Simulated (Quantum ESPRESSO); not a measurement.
# CdTe under changes of volume

One of the cells (35.334 Å³/atom); the others are scaled copies at fixed shape and fractional positions:

```xyz
4
Lattice="4.6333 0.0000 0.0000 -2.3166 4.0125 0.0000 0.0000 0.0000 7.6024" Properties=species:S:1:pos:R:3 pbc="T T T"
Te    2.3166    1.3375    6.6494
Te    0.0000    2.6750    2.8481
Cd    2.3166    1.3375    3.8040
Cd    0.0000    2.6750    0.0028
```

Measurements of this composition are mostly on another form, of space group No. 216.

```yaml
Program: Quantum ESPRESSO 7.5
Functional: PBEsol
Potentials_or_basis: GBRV 1.5 PBEsol
Cutoff: 612 eV
Density_cutoff: 4898 eV
k_mesh: 7 × 7 × 4
Occupations: fermi-dirac, width 0.05 eV
Spin: no spin polarisation
```

```tsv
volume (Å³/atom)	energy over the lowest point (meV/atom)	pressure (GPa)	gap on the mesh (eV)
33.214	?	?	?
33.921	0.64	0.6	0.70
34.628	0.00	-0.3	0.64
35.334	2.96	-1.1	0.58
36.041	9.14	-1.7	0.52
36.748	18.16	-2.4	0.46
37.454	29.69	-2.9	0.41
```

Question: What does the run at 33.214 Å³/atom give?

Answer: Energy over the lowest point 5.37 meV/atom; pressure 1.6 GPa; gap on the mesh 0.76 eV.

Worked out: A Birch-Murnaghan fit of order 3 (a polynomial in V^(-2/3)) to the other rows has its minimum at 34.39 Å³/atom with B0 = V·E''(V) = 41 GPa and B' = 4.8 at fixed shape and positions, which overstates the stiffness. It gives 5.36 meV/atom at 33.214 Å³/atom, against the run's 5.37, and -dE/dV = 1.6 GPa, against 1.6. A straight line through the other rows of the gap, of slope -2.96 eV per unit of ln V (its deformation potential), extrapolates to 0.76 eV, against the run's 0.76.

Energies are extrapolated to zero smearing.

Caveats: spin-orbit coupling is left out, which moves the levels of the heavy elements.

Time and hardware: 7 timed runs behind this (PBEsol single point; inputs of 4 atoms) took 23 to 27 s of wall time each (median 24 s), on 2 MPI ranks of Intel Xeon 6975P-C (Granite Rapids). Launch command: `OMP_NUM_THREADS=1 mpirun -n 2 pw.x -nk 2 -in pw.in > pw.out`. The hosts were shared with other jobs, which can slow a run.
